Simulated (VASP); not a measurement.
Runs of VASP 6.6.1 on BiBrO. It takes space group P4/nmm (No. 129, tetragonal). The conventional cell has a = 3.908 Å, b = 3.908 Å, c = 8.235 Å, α = 90.00°, β = 90.00°, γ = 90.00°. Around Bi (site symmetry 4mm) lie 4 O at 2.32 Å. Br (site symmetry 4mm) is surrounded by 4 Bi at 3.16 Å and 4 O at 3.41 Å. O (site symmetry -4m2) has 4 Bi at 2.32 Å as nearest neighbours. 

| task | level | cell | k mesh | cutoff (eV) | grid for exact exchange (PRECFOCK) | screening parameter | exchange at q = 0 | share of exact exchange | gap on the mesh (eV) | pressure (GPa) | largest force (eV/Å) |
| --- | --- | --- | --- | --- | --- | --- | --- | --- | --- | --- | --- |
| band structure | HSE06 | as given | 4 × 4 × 2 | 520 | Fast | 0.2 1/A | - | - | 3.27 | 0.5 | 0.28 |
| relaxation of cell and atoms | PBEsol | relaxed | 8 × 8 × 4 | 600 | - | - | - | - | 2.11 | 0.0 | - |
| band structure | PBE0 | as given | 4 × 4 × 2 | 520 | Fast | - | truncated | - | 3.93 | 0.5 | 0.28 |
| band structure | PBE-EpsX | as given | 4 × 4 × 2 | 520 | Fast | - | truncated | 0.154 | 3.30 | (b) | (a) |

Alike in all rows: potentials or basis VASP PAW PBE potentials, release 64 (Bi_d, Br, O); no spin polarisation; smearing gaussian 0.03 eV.

Task: Estimate the missing entries.

Result: (a) 0.08; (b) 1.7.

Caveats: the PAW data sets were made with another functional, which shifts forces and pressure a little; spin-orbit coupling is left out, which as a rule narrows the gap of such compounds by several tenths of an eV.

A k mesh can miss the band edges, and the runs leave out spin-orbit coupling on Bi, Br.

Runs at the PBE level aren't shown here.

Wall-clock times with 6 atoms in the input: PBEsol cell relaxation, 3 min; PBE0 band structure, 20 min; HSE06 band structure, 22 min; PBE-EpsX band structure, 32 min. They ran on 4 MPI ranks of AMD EPYC 7R13 (Zen 3). Launch command: `mpirun -np 4 vasp_std > vasp.out`. Each time covers all that its run computed. The hosts were shared with other jobs, which can slow a run.
